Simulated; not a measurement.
A 5-atom cell of BaTiO3 started from a crystallographic database, relaxed with r2SCAN, was run under altered settings. All numbers are computed, without spin polarisation but where a row says otherwise.

```
Ba Ti O
1.0
     3.96341    0.00000    0.00000
     0.00000    2.85775    2.87421
     0.00000   -2.85775    2.87421
Ba Ti O
1 1 3
Cartesian
  0.0000 0.0000 0.0484
  1.9817 0.0000 3.0119
  0.0000 0.0000 2.8190
  1.9817 -1.3894 4.2369
  1.9817 1.3894 4.2369
```

The base run's other keys:
```yaml
kpoints:
  mp_grid: { grid: [4, 4, 4] }
hamiltonian:
  xc: hse06
scf:
  occupations: { method: fixed }
  n_extra_bands: 5
```

It takes 18 iterations with 1293 plane waves at 420 eV and 21 k points, and leaves a mean stress of -2.05 GPa. The gap over this mesh is 3.745 eV.

Outcomes, with energy and stress as changes against the base:
```csv
setting,outcome,ΔF (meV/atom),Δ mean stress (GPa),gap on the mesh (eV),iterations
"PBE hybrid, exx coeff 0.5, omega 0.1 1/Å",converged,–,-5.0,6.160,20
"PBE hybrid, exx coeff 0.2, omega 0.1 1/Å",converged,–,+0.9,3.726,17
scf.occupations: cold 0.001,converged,0.0,0.0,3.745,18
basis.ecutwfc: 160,"converged, warned",+12976,+24.5,3.391,25
```
A dash marks a value that wasn't obtained or can't be compared. Stress is positive in compression.

- PBE hybrid, exx coeff 0.5, omega 0.1 1/Å. That is 50 % exact exchange, screened with ω = 0.1 1/Å, against HSE06's 25 % screened at 0.208 1/Å. The mean stress moves by -5.0 GPa and the gap on the mesh by +2.414 eV (to 6.160). Totals of different functionals aren't comparable. The program warns that on this mesh the truncation of the exchange isn't bounded, so part of the change can be an error of the mesh.
- PBE hybrid, exx coeff 0.2, omega 0.1 1/Å. That is 20 % exact exchange, screened with ω = 0.1 1/Å, against HSE06's 25 % screened at 0.208 1/Å. The mean stress moves by +0.9 GPa and the gap on the mesh by -0.020 eV (to 3.726). Totals of different functionals aren't comparable. The program warns that on this mesh the truncation of the exchange isn't bounded, so part of the change can be an error of the mesh.
- basis.ecutwfc: 160. 297 plane waves in place of 1293. The free energy moves by +12976 meV an atom, the mean stress by +24.5 GPa and the gap on the mesh by -0.354 eV (to 3.391). The basis is too small: these are errors of the cutoff. Warned: cutoff below recommended.

Within 1 meV an atom, 0.1 GPa and 0.005 eV of the base stay: scf.occupations: cold 0.001.

The runs are scalar-relativistic, without spin-orbit coupling.

The stress of a hybrid is loosely converged in these runs.

The meshes of the hybrids are coarse, so their gaps aren't converged to the digits shown.

Timing: 5 timed runs behind this (inputs of 5 atoms) took 16 to 54 s of wall time each (median 46 s), on 4 threads (processor not recorded). Among them: HSE06 single point, 48 s. Launch command: `dft run input.yaml --threads 4 --pin off --max-ram 4608MiB --backend cpu --events-out ev --progress --plain --runs-dir out`. The program was a development build.
